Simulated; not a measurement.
**Is this HfTe₂ structure stable?**

It was relaxed at this level from a Materials Project cell.

Method: DFT PBE, scalar-relativistic, plane waves, PAW. The final run on the 3-atom cell used 420 eV, a Γ-centred 12×12×8 mesh, 0.10 eV smearing and no spin polarisation.

```yaml
crystal:
  lattice:
    - [3.97605, 0.00000, 0.00000]
    - [-1.98803, 3.44336, 0.00000]
    - [0.00000, 0.00000, 7.19645]
  atoms:
    - { symbol: Hf, position: [0.00000, 0.00000, 0.00000] }
    - { symbol: Te, position: [0.33333, 0.66667, 0.24629] }
    - { symbol: Te, position: [0.66667, 0.33333, 0.75371] }
```

Energies over the elements count from the elements' standard structures at the same level, with no fitted energy shifts.

Q: These tests were run: energy against the elements; phonons on a 2×2×1 q mesh. What do they show?

A:

```json
{"test": "energy against the elements", "result": "−0.83 eV/atom"}
{"test": "phonons on a 2×2×1 q mesh", "result": "no imaginary mode on the mesh"}
```

It fails none of these tests. Competing phases weren't compared here.

Weakly bound directions are ill-defined at this level, which has no dispersion term. Spin–orbit coupling, which can matter for Hf and Te, is left out. The reference form of Te is held partly by dispersion forces, which this level lacks. The run for the phonons used a 12×12×8 k mesh and Fermi–Dirac smearing of 0.15 eV.

Wall times, where recorded: PBE single point (3 atoms), 1.7 s; PBE cell relaxation (3 atoms), 72 s; PBE phonon run, 20 min. They ran on one thread of AMD EPYC 9R45 (Zen 5). Launch command: `dft run input.yaml --threads 1 --pin off --max-ram 2560MiB --backend cpu --events-out ev --progress --plain --runs-dir out`. The times give a sense of scale, and aren't a controlled comparison. The hosts were shared with other jobs. The program was a development build.
